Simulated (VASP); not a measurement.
# Ag2F (P-3m1) in VASP: further runs, part 3 of 3

VASP 6.6.1. The steps go on from the part before.

## Step 6: Relaxation of cell and atoms, PBE

The input, INCAR:

```
SYSTEM = Ag2F
ALGO = Fast ; EDIFF = 1E-6
EDIFFG = -0.04 ; ENCUT = 600
GGA = PE ; IBRION = 2
ISIF = 3 ; ISMEAR = 0
LASPH = .TRUE. ; LCHARG = .FALSE.
LREAL = .FALSE. ; LWAVE = .FALSE.
NELM = 100 ; NSW = 60
PREC = Accurate ; SIGMA = 0.1
```

The input, KPOINTS:

```
k-points
0
G
  6 6 4
  0 0 0
```

The input, POSCAR:

```
Ag2F
1.0
    2.9951010000      0.0000000000      0.0000000000
   -1.4975510000      2.5938340000      0.0000000000
    0.0000000000      0.0000000000      5.7256420000
Ag F
2 1
Direct
    0.3333330000      0.6666670000      0.6934040000
    0.6666670000      0.3333330000      0.3065960000
    0.0000000000      0.0000000000      0.0000000000
```

Potentials or basis: VASP PAW PBE potentials, release 64 (Ag, F).

The run is started by

```sh
$ cat potpaw_PBE.64/Ag/POTCAR potpaw_PBE.64/F/POTCAR > POTCAR
$ mpirun -np 1 vasp_std > vasp.out
```

Wall time 22 s (1 thread of Intel Xeon 6975P-C (Granite Rapids), shared host); peak memory 0.18 GiB.

It converged, with:

| Property | Result |
| --- | --- |
| Free energy | -9.4046 eV |
| Relaxed volume | 15.40 Å³/atom |
| Relaxed cell | a = 3.029 Å, b = 3.029 Å, c = 5.813 Å, α = 90.00°, β = 90.00°, γ = 120.00° |
| Space group after relaxing (to 0.05 Å) | P-3m1 (No. 164) |
| Energy gained by relaxing | 6.8 meV/atom |
| Ionic steps | 4 |
| Pressure after relaxing | 0.0 GPa |
| Largest force after relaxing | 0.016 eV/Å |
| Band gap on the k mesh | none (metal or under the smearing width) |

Forces in eV/Å, atoms in the order of the input:
```
Ag   0.000  0.000 -0.016
Ag   0.000  0.000  0.016
F    0.000  0.000  0.000
```

Stress tensor (GPa, compression positive):
```
 0.10  0.00  0.00
 0.00  0.10  0.00
 0.00  0.00 -0.14
```

The path:
| step | energy change (eV) | largest force (eV/Å) | pressure (GPa) | volume (Å³) |
| --- | --- | --- | --- | --- |
| 1 | 0.0000 | 0.1045 | 3.72 | 44.48 |
| 2 | -0.0185 | 0.0276 | -1.07 | 46.73 |
| 3 | -0.0203 | 0.0464 | 0.00 | 46.19 |
| 4 | -0.0205 | 0.0164 | 0.02 | 46.20 |

Final structure:
```xyz
3
Lattice="3.0292 0.0000 0.0000 -1.5146 2.6234 0.0000 0.0000 0.0000 5.8134" Properties=species:S:1:pos:R:3 pbc="T T T"
Ag    0.0000    1.7489    4.0249
Ag    1.5146    0.8745    1.7884
F     3.0292    0.0000    5.8134
```

Levels at points of the mesh, in eV from the Fermi level:
| k point | band 13 | band 14 | band 15 | band 16 | band 17 | band 18 |
| --- | --- | --- | --- | --- | --- | --- |
| (0.00, 0.00, 0.00) | -2.98 | -1.81 | -1.81 | 3.45 | 3.85 | 15.58 |
| (0.50, 0.00, 0.00) | -2.24 | -1.77 | 1.75 | 2.87 | 6.47 | 7.25 |
| (0.00, 0.00, 0.50) | -2.42 | -2.42 | -2.42 | 0.32 | 8.08 | 10.89 |
| (0.50, 0.00, 0.50) | -1.82 | -1.60 | 2.27 | 2.83 | 5.81 | 7.13 |

Caveat: the k mesh is coarse (spacing up to 0.40 Å⁻¹), so the values aren't converged; an odd number of electrons without spin polarisation forces a metal; a magnetic or distorted state may lie lower.

## Step 7: The runs side by side

```csv
task,spin,cell,cutoff (eV),gap on the mesh (eV),pressure (GPa),largest force (eV/Å)
single point,"collinear, typed start","P-3m1, 14.83 Å³/atom",520,none,3.8,0.10
single point,off,"P-3m1, 14.83 Å³/atom",520,none,3.8,0.11
single point,off,"P-3m1, 15.45 Å³/atom",520,none,-0.2,-
relaxation of cell and atoms,off,relaxed,600,none,0.0,0.02
```

Alike in all rows: level PBE; potentials or basis VASP PAW PBE potentials, release 64 (Ag, F); k mesh 6 × 6 × 4; smearing gaussian 0.1 eV; the mesh is coarse, so values aren't converged.

Caveats: all runs use coarse meshes; an odd number of electrons without spin polarisation forces a metal (some runs); a magnetic or distorted state may lie lower (some runs).

Total energies depend on the potentials used, so only differences within one code and one set of settings carry meaning.
